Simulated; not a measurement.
## Structures of Ga$_{2}$O$_{3}$: which is lowest?

Plane-wave DFT with scalar-relativistic PAW potentials, cutoff 420 eV, Γ-centred meshes chosen by cell and gap, Gaussian smearing with energies taken to zero width. Every cell was relaxed (cell and atoms) in a run of its own, within the symmetry of its start. Functional: PBE.

Relaxed structures (starts from databases or built by putting these elements on another compound's sites):
A. R-3c, 10 atoms in the computed cell, a = 5.058 Å, c = 13.623 Å; sites (symmetry × multiplicity) Ga 3. × 12, O .2 × 18; start: database
B. Cc, 10 atoms in the computed cell, a = 5.662 Å, b = 9.961 Å, c = 5.451 Å, β = 109.7°; sites (symmetry × multiplicity) Ga 1 × 4 + 1 × 4, O 1 × 4 + 1 × 4 + 1 × 4; start: built
C. C2/m, 10 atoms in the computed cell, a = 12.454 Å, b = 3.083 Å, c = 5.878 Å, β = 103.7°; sites (symmetry × multiplicity) Ga m × 4 + m × 4, O m × 4 + m × 4 + m × 4; start: database

Rank them by energy. Could pressure change the order?

| structure | group | E − E(lowest) (meV/atom) | V (Å³/atom) | gap on mesh (eV) |
| --- | --- | --- | --- | --- |
| C | C2/m | 0.0 | 10.96 | 2.01 |
| A | R-3c | 30 | 10.06 | 2.40 |
| B | Cc | 107 | 14.47 | 1.95 |

C is lowest, 30 meV/atom under A. A is denser by 0.90 Å³/atom, so pressure favours it: ΔE/ΔV, with ΔE in eV and 1 eV/Å³ = 160.2 GPa, gives about 5 GPa for equal enthalpy if both cells were rigid, a rough figure since the two compress differently. Other structures may lie lower than all of these, and vibrations aren't counted.

Time and hardware: 3 timed runs behind this (PBE cell relaxation; inputs of 10 atoms) needed 4.6 s to 6.3 min of wall time each, on 2 to 8 threads of AMD EPYC (Zen 3) or Arm Neoverse V1. Launch command of the longest: `dft run input.yaml --threads 4 --pin off --max-ram 8192MiB --backend cpu --events-out ev --progress --plain --runs-dir out`. The hosts were shared, so the times are rough. The program was a development build.
